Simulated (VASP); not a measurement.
RbLaS2 under changes of volume

One of the cells (31.152 Å³/atom); the others are scaled copies at fixed shape and fractional positions:

```
La Rb S
1.0
     2.16223    1.24836    7.69395
    -2.16223    1.24836    7.69395
     0.00000   -2.49672    7.69395
La Rb S
1 1 2
Direct
  0.50000 0.50000 0.50000
  0.00000 0.00000 0.00000
  0.76630 0.76630 0.76630
  0.23370 0.23370 0.23370
```

- Program: VASP 6.6.1
- Functional: PBE
- Potentials or basis: VASP PAW PBE potentials, release 64 (La, Rb_sv, S)
- Cutoff: 520 eV
- k mesh: 7 × 7 × 7
- Occupations: fermi-dirac, width 0.05 eV
- Spin: no spin polarisation

| volume (Å³/atom) | energy over the lowest point (meV/atom) | pressure (GPa) | gap on the mesh (eV) | largest force (eV/Å) |
| --- | --- | --- | --- | --- |
| 28.708 | ? | ? | ? | ? |
| 29.319 | 12.79 | 2.7 | 2.63 | 0.090 |
| 29.930 | 4.55 | 1.6 | 2.65 | 0.009 |
| 31.152 | 0.00 | -0.4 | 2.67 | 0.188 |
| 31.763 | 2.91 | -1.2 | 2.68 | 0.269 |
| 32.373 | 8.83 | -1.9 | 2.68 | 0.345 |

**Question.** What does the run at 28.708 Å³/atom give?

**Answer.** Energy over the lowest point 25.60 meV/atom; pressure 4.0 GPa; gap on the mesh 2.61 eV; largest force 0.197 eV/Å.

Worked out: A Birch-Murnaghan fit of order 3 (a polynomial in V^(-2/3)) to the other rows has its minimum at 30.92 Å³/atom with B0 = V·E''(V) = 46 GPa and B' = 4.2 at fixed shape and positions, which overstates the stiffness. It gives 25.59 meV/atom at 28.708 Å³/atom, against the run's 25.60, and -dE/dV = 4.0 GPa, against 4.0. A straight line through the other rows of the gap, of slope 0.512 eV per unit of ln V, extrapolates to 2.62 eV, against the run's 2.61.

Energies are extrapolated to zero smearing.

Caveats: spin-orbit coupling is left out, which moves the levels of the heavy elements; an odd mesh through Γ misses points on the zone boundary, where band edges often lie.

Timing: 6 timed runs behind this (PBE equation of state; inputs of 4 atoms) took 3.9 to 9.2 min of wall time each (median 5.8 min), on one MPI rank of Intel Xeon 6975P-C (Granite Rapids). Launch command: `mpirun -np 1 vasp_std > vasp.out`. The hosts were shared, so the times are rough.
